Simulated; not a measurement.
## KCdF₃: how the free axis answers a strain

KCdF₃, Pm-3m, a = 4.459 Å. The structure is a Materials Project entry; whether it is the stable form wasn't checked. The program: PBE, PAW, 420 eV, Γ-centred 6×6×6 mesh on 5 atoms, Gaussian smearing 0.02 eV; no spin polarisation. Series: biaxial strain in the a-b plane, c and atoms relaxed; x is the strain in per cent. y is the change of c in per cent of 4.459 Å.

```
x (%) y (%)
 -6.0      ?
 -4.0   2.77
 -2.0   1.31
  0.0   0.00
  2.0  -1.07
  4.0  -2.01
  6.0  -2.84
```

Question: Fit y = c1 x + c2 x² to the other rows, say what c1 measures, and predict the missing y.

Answer: Least squares on the rows shown. y = −0.6014 x + 0.02217 x². With no stress along c, c1 = −2C12/C11 = -0.601. At x = -6.0 the fit asked for gives 4.41 %. The run gave 4.45 %, so the fit is 0.04 % too low, within twice the rms miss on the fitted rows (0.03 %).

Symmetry holds off the tilts and polar distortions that many cubic perovskites undergo.

Timing: 14 of the runs behind this (inputs of 5 atoms) took 4.7 to 41 s of wall time each (median 16 s), on one thread of Arm Neoverse V2 or Intel Xeon Platinum 8259CL (Skylake/Cascade Lake). The hosts were shared, and the program was a development build.
